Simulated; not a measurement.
# SiO2 (Ama2): band structure with PBEsol

Aim: the band structure of SiO2 with PBEsol.

Program: an electronic-structure code. These are calculated values, not measurements. Logs are shortened: lines on timing, memory, paths and dates and some standing lists are left out, and cuts for length are marked.

## Step 1: Starting point

It takes space group Ama2 (No. 40, orthorhombic). The conventional cell has a = 8.277 Å, b = 8.809 Å, c = 4.962 Å, α = 90.00°, β = 90.00°, γ = 90.00°. Si (site symmetry 1) has 4 O at 1.61 Å as nearest neighbours. O (site symmetry 1) has 2 Si at 1.61 Å as nearest neighbours. Around O (site symmetry 2) lie 2 Si at 1.61 Å. O (site symmetry m) is surrounded by 2 Si at 1.61 Å.

The cell comes from a database or a generator and needn't be the stable form of this composition.

## Step 2: Band structure, PBEsol

The input, input.yaml:

```yaml
crystal:
  lattice:
    - [8.27706003, 0.0, 0.0]
    - [0.0, 4.40433797, 2.4810154021]
    - [0.0, -4.40433797, 2.4810154021]
  atoms:
    - { symbol: Si, position: [0.06267094, 0.65976343, 0.33132652] }
    - { symbol: Si, position: [0.56267094, 0.33132652, 0.65976343] }
    - { symbol: Si, position: [0.43732906, 0.65976343, 0.33132652] }
    - { symbol: Si, position: [0.93732906, 0.33132652, 0.65976343] }
    - { symbol: O, position: [0.95668027, 0.96807212, 0.53467447] }
    - { symbol: O, position: [0.5, 0.39658322, 0.39658322] }
    - { symbol: O, position: [0.04331973, 0.53467447, 0.96807212] }
    - { symbol: O, position: [0.75, 0.42638748, 0.73876801] }
    - { symbol: O, position: [0.45668027, 0.53467447, 0.96807212] }
    - { symbol: O, position: [0.25, 0.73876801, 0.42638748] }
    - { symbol: O, position: [0.54331973, 0.96807212, 0.53467447] }
    - { symbol: O, position: [0.0, 0.39658322, 0.39658322] }
hamiltonian:
  xc: pbesol
  pseudopotentials: { kind: paw }
kpoints:
  mp_grid: { grid: [4, 6, 6] }
  band_path:
    path:
      - [[0.0, 0.0, 0.0], [0.0, 0.3293300366, 0.3293300366], [0.0, 0.0, 0.5], [0.5, 0.0, 0.5], [0.5, 0.3293300366, 0.3293300366], [0.5, 0.0, 0.0], [0.0, 0.0, 0.0], [0.0, -0.5, 0.5], [0.0, -0.3293300366, 0.6706699634], [0.5, -0.3293300366, 0.6706699634], [0.5, -0.5, 0.5], [0.0, -0.5, 0.5]]
      - [[0.5, 0.0, 0.0], [0.5, -0.5, 0.5]]
    npoints: 10
scf:
  occupations: { method: fermi_dirac, width: 0.05 }
  n_extra_bands: 30
output:
  forces: true
  stress: true
  eigenvalues: true
  fatbands: true
```

Potentials or basis: built-in PAW.

Launch:

```sh
dft run input.yaml --threads 4 --pin off --max-ram 11264MiB --backend cpu --events-out ev --progress --plain --runs-dir out
```

What it wrote:

```text
Warning: RAYON_NUM_THREADS=4 ignored (pool sized by the plan → 4); use --threads N
scf.n_extra_bands = 30 over 32 filled bands (N_el = 64.0): the run solves 62 bands
Engine: dft, aarch64-unknown-linux-gnu
Pseudopotentials: kind: paw
Pseudopotential: Si, paw, valence charge 4, recommended cutoff 420 eV (normal), Si.paw
Pseudopotential: O, paw, valence charge 6, recommended cutoff 420 eV (normal), O.paw
Functional definition: PBEsol
  exchange = pbesol_x
  correlation = pbesol_c
Crystal: 12 atoms, lattice volume = 180.891 Å³
Basis set: ecut = 420 eV, 3541 PW (Γ), exchange–correlation on 120×72×72 points (8 copies of the dense FFT grid, shifted against one another)
Bands: 62, of which v1, the nominal top of the filled ones, is band 32 counted from 1 (31 counted from 0)
Symmetry: 4 space group operations
Space group: Ama2 (ITA 40), of the structure as read, at distance tolerance 5.7e-5 Å
k-points: 39 of 144 (time reversal used)
Non-local potential: Si, projectors of the file, l = 0: 2, l = 1: 2, l = 2: 2
Non-local potential: O, projectors of the file, l = 0: 2, l = 1: 2, l = 2: 1
PAW form: soft (Blöchl's): semilocal exchange-correlation on the pseudo side does not see the compensation charge
PAW frozen core: Si, regenerated for the run's functional, and the local potential with it (the file was generated under x = pbe(κ = 0.804, μ = 0.2195149727645171), c = pbe(β = 0.06672455060314922))
PAW frozen core: O, regenerated for the run's functional, and the local potential with it (the file was generated under x = pbe(κ = 0.804, μ = 0.2195149727645171), c = pbe(β = 0.06672455060314922))
PAW one-centre angular grid: Si, 110 points (default); XC on 64 Gauss nodes
PAW one-centre angular grid: O, 110 points (default); XC on 64 Gauss nodes
Initial density: superposition of atomic densities (neutral atoms: chi_scale 0, normalization atom), corrected by the library's trained network
Initial wavefunctions: pseudopotential atomic-orbital guess
Functional: x = pbesol(κ = 0.804, μ = 0.12345679012345678), c = pbesol(β = 0.046)
SCF iter   1: F=—  HF=-6986.495180 eV  |F-HF|=—  |Δ(HF+E_count)|=         —  Δρ=1.03e-2  dr2=1.42e-1  ethr=1.77e-3  ⟨swp⟩=6.0  Hψ=12239  notcnv=0  defer=566
preconditioner: auto → Resta (q_TF=auto, 2.294 Å⁻¹)  ε∞=2.3  [insulator: Δε(μ)=5.652 eV  Ē_g=19.356 eV  σ=0.050 eV  W_gap=1.00  n_scr=36 (ndim 8)  ℏωp=22.1 eV  f_vac=0.257  D(μ)=0.00/eV (n_scr^D=0)  ε∞_Penn≈2.3]
SCF iter   2: F=—  HF=-6986.458027 eV  |F-HF|=—  |Δ(HF+E_count)|=   3.72e-2  Δρ=1.67e-3  dr2=1.80e-3  ethr=2.21e-4  ⟨swp⟩=2.8  Hψ=4219  notcnv=0  defer=890
SCF iter   3: F=—  HF=-6986.458243 eV  |F-HF|=—  |Δ(HF+E_count)|=   2.16e-4  Δρ=5.58e-4  dr2=2.61e-4  ethr=2.82e-6  ⟨swp⟩=2.0  Hψ=2529  notcnv=0  defer=890
SCF iter   4: F=—  HF=-6986.458661 eV  |F-HF|=—  |Δ(HF+E_count)|=   4.18e-4  Δρ=7.02e-5  dr2=5.73e-6  ethr=4.07e-7  ⟨swp⟩=2.9  Hψ=2966  notcnv=0  defer=890
SCF iter   5: F=—  HF=-6986.458686 eV  |F-HF|=—  |Δ(HF+E_count)|=   2.49e-5  Δρ=2.95e-5  dr2=1.22e-6  ethr=8.96e-9  ⟨swp⟩=2.0  Hψ=2512  notcnv=0  defer=890
SCF iter   6: F=—  HF=-6986.458687 eV  |F-HF|=—  |Δ(HF+E_count)|=   6.94e-7  Δρ=8.88e-6  dr2=1.10e-7  ethr=1.90e-9  ⟨swp⟩=2.0  Hψ=2531  notcnv=0  defer=890
SCF iter   7: F=-6986.458687 eV  HF=-6986.458687 eV  |F-HF|=1.55e-8  |Δ(HF+E_count)|=   9.86e-8  Δρ=2.09e-6  dr2=6.68e-9  ethr=1.56e-10  ⟨swp⟩=14.8  Hψ=16149  notcnv=0
SCF 1 converged in 7 iterations: F = -6986.458687 eV  dr2 = 6.68e-9
NSCF: frozen V_eff on 122 k-points
SCF converged after 7 iterations
Free energy (F): -6986.458687 eV
Harris-Foulkes:  -6986.458687 eV  (|F-HF|=1.55e-8)
Internal energy: -6986.458687 eV  (E = F + TS)
E sigma→0 (E₀):  -6986.458687 eV
Fermi energy:    3.711236 eV
--- Per-component energies (eV) ---
  E_band       = -385.776751
  E_kinetic    = 1606.843739
  E_local      = -4743.236917  (includes V_loc(G=0)·N_el)
  E_nonlocal   = 485.109935
  E_hartree    = 1757.090006
  E_xc         = -806.577727
  E_vxc        = -941.705015  (∫ρ·V_xc dr)
  E_paw        = -3224.409448  (= ΣΔE_a)
  E_vpaw       = -306.990525  (= ΣTr[D̂ρ^β])
  E_aug_tail   = 0.020876  (compensation charges beyond the density's cutoff)
  E_ewald      = -2061.707695
  E_core_change = 0.408546  (= ΣΔE_core)
  E_smearing   = -0.000000  (= −TS)
  E_closure    = -0.000000  (closes the sum)
  Σ components = -6986.458687   (vs F -6986.458687, Δ=0.00e0)
--- Forces (eV/Å), atoms counted from 1 ---
  atom   1  Si     0.00470902     0.00580032     0.00180793
  atom   2  Si     0.00470902    -0.00580032     0.00180793
  atom   3  Si    -0.00470902     0.00580032     0.00180793
  atom   4  Si    -0.00470902    -0.00580032     0.00180793
  atom   5  O     -0.10780227    -0.10047133     0.00586697
  atom   6  O      0.00000000    -0.00000000    -0.14315738
  atom   7  O      0.10780227     0.10047133     0.00586697
  atom   8  O      0.00000000     0.00038656     0.12780551
  atom   9  O     -0.10780227     0.10047133     0.00586697
  atom  10  O      0.00000000    -0.00038656     0.12780551
  atom  11  O      0.10780227    -0.10047133     0.00586697
  atom  12  O      0.00000000    -0.00000000    -0.14315738
  max |Σ_I F_I| component: 4.11e-6 eV/Å
--- Stress (GPa, compression-positive) ---
        2.192698       0.000000      -0.000000
        0.000000       2.139466       0.000000
       -0.000000       0.000000       2.415876
  P = ⅓ Tr σ = 2.2493 GPa (22.493 kbar)
--- Band table (eV; the first three rows and the last of 39) ---
  k-point 0: bands = ["-18.4878", "-18.0452", "-17.0417", "-16.3885", "-16.3875", "-16.3497", "-16.3382", "-16.3379", "-8.6238", "-7.5780", "-5.4088", "-4.9419", "-4.8280", "-4.7357", "-4.5539", "-4.4190", "-2.2294", "-2.0217", "-1.6191", "-1.4787", "-1.2321", "-1.0097", "-0.9719", "-0.9294", "-0.9284", "-0.8791", "-0.0689", "0.0133", "0.0628", "0.4369", "0.6510", "0.7577", "6.5352", "8.8191", "9.5052", "9.7328", "9.8888", "10.8081", "10.9587", "11.2346", "11.3856", "11.5759", "12.3292", "12.3955", "12.5110", "12.8719", "13.5042", "13.6068", "14.2004", "14.4829", "14.4899", "14.7944", "14.8881", "15.4993", "15.9316", "16.0406", "16.1081", "16.3728", "17.3125", "17.4060", "17.5416", "17.6646"]
  k-point 1: bands = ["-18.4128", "-17.9642", "-17.1350", "-16.4757", "-16.3973", "-16.3918", "-16.3464", "-16.3464", "-8.4296", "-7.3941", "-5.6650", "-5.0159", "-4.7894", "-4.6975", "-4.4483", "-4.3128", "-2.2639", "-2.0520", "-1.6284", "-1.5337", "-1.2517", "-1.2156", "-1.0468", "-0.9228", "-0.8720", "-0.7258", "-0.2665", "0.0195", "0.0514", "0.4288", "0.5653", "0.7200", "6.9138", "9.1184", "9.6099", "9.8186", "10.0403", "10.7625", "10.7682", "10.9083", "11.6180", "11.7741", "12.2613", "12.2831", "12.3818", "12.5430", "13.1612", "13.6843", "14.2078", "14.3322", "14.6723", "14.8916", "15.1053", "15.1890", "15.7906", "15.9175", "16.2094", "16.8655", "17.3533", "17.4667", "17.7190", "17.9206"]
  k-point 2: bands = ["-18.2130", "-17.7471", "-17.3788", "-16.7846", "-16.4064", "-16.3997", "-16.3633", "-16.3577", "-7.9495", "-6.9478", "-6.1914", "-5.2730", "-4.6871", "-4.5803", "-4.2578", "-4.1658", "-2.3342", "-2.0948", "-1.7453", "-1.6877", "-1.6006", "-1.1832", "-1.1380", "-0.8602", "-0.7243", "-0.5960", "-0.4276", "-0.0878", "0.0383", "0.3504", "0.3549", "0.6428", "7.8422", "9.7658", "9.8065", "9.9726", "10.2323", "10.5085", "10.7677", "10.8635", "11.3468", "11.5180", "12.0624", "12.1539", "12.3860", "12.7030", "12.7462", "13.6864", "13.7056", "14.3251", "14.3387", "14.7828", "14.8912", "15.4821", "15.8674", "16.0789", "16.3169", "17.0913", "17.1886", "17.7909", "18.0679", "18.4877"]
  k-point 38: bands = ["-17.8999", "-17.8999", "-17.1985", "-17.1985", "-16.3925", "-16.3925", "-16.3882", "-16.3882", "-7.2826", "-7.2826", "-5.6762", "-5.6762", "-4.4567", "-4.4567", "-4.3479", "-4.3479", "-2.0987", "-2.0987", "-1.6296", "-1.6296", "-1.5856", "-1.5856", "-1.1924", "-1.1924", "-0.9553", "-0.9553", "-0.2985", "-0.2985", "0.2100", "0.2100", "0.4693", "0.4693", "9.1402", "9.1402", "9.5832", "9.5832", "10.4011", "10.4011", "11.1362", "11.1362", "11.5389", "11.5389", "12.2917", "12.2917", "12.8489", "12.8489", "13.5443", "13.5443", "14.1201", "14.1201", "14.2861", "14.2861", "15.5302", "15.5302", "15.7524", "15.7524", "16.5483", "16.5483", "17.3475", "17.3475", "17.6373", "17.6373"]
```

Run time: 69 s. Hardware: 4 threads of Arm Neoverse V1, shared host; peak memory 0.97 GiB.

Results:

| Item | Value |
| --- | --- |
| Free energy | -6986.4587 eV |
| Pressure | 2.2 GPa |
| Largest force | 0.147 eV/Å |
| Band gap on the k mesh | 5.78 eV, direct |
| Band gap along the path | 5.78 eV, direct |

Forces in eV/Å, atoms in the order of the input:
```
Si   0.005  0.006  0.002
Si   0.005 -0.006  0.002
Si  -0.005  0.006  0.002
Si  -0.005 -0.006  0.002
O   -0.108 -0.100  0.006
O    0.000  0.000 -0.143
O    0.108  0.100  0.006
O    0.000  0.000  0.128
O   -0.108  0.100  0.006
O    0.000  0.000  0.128
O    0.108 -0.100  0.006
O    0.000  0.000 -0.143
```

Levels at the corners of the path, in eV from the valence-band top:
```csv
point,band 30,band 31,band 32,band 33,band 34,band 35
Γ,-0.32,-0.11,0.00,5.78,8.06,8.75
X,-0.65,-0.64,-0.19,8.67,8.81,9.07
S,-0.61,-0.45,-0.14,8.00,8.52,9.32
R,-0.52,-0.36,-0.33,8.31,8.55,8.75
A,-0.54,-0.45,-0.45,8.76,8.76,9.09
Z,-0.43,-0.10,-0.10,6.63,6.63,9.08
Γ,-0.32,-0.11,0.00,5.78,8.06,8.75
Y,-0.68,-0.39,-0.07,8.02,8.49,9.16
X1,-0.65,-0.64,-0.19,8.67,8.81,9.07
A1,-0.54,-0.45,-0.45,8.76,8.76,9.09
T,-0.55,-0.29,-0.29,8.38,8.38,8.83
Y,-0.68,-0.39,-0.07,8.02,8.49,9.16
Z,-0.43,-0.10,-0.10,6.63,6.63,9.08
T,-0.55,-0.29,-0.29,8.38,8.38,8.83
```

Caveat: the pressure holds a Pulay correction of +0.5 GPa for the finite cutoff; the PAW data sets come from PBE, with cores solved anew for the run's functional, which leaves a small shift of forces and pressure. PBEsol gaps usually lie below the measured ones, often by a third to a half.
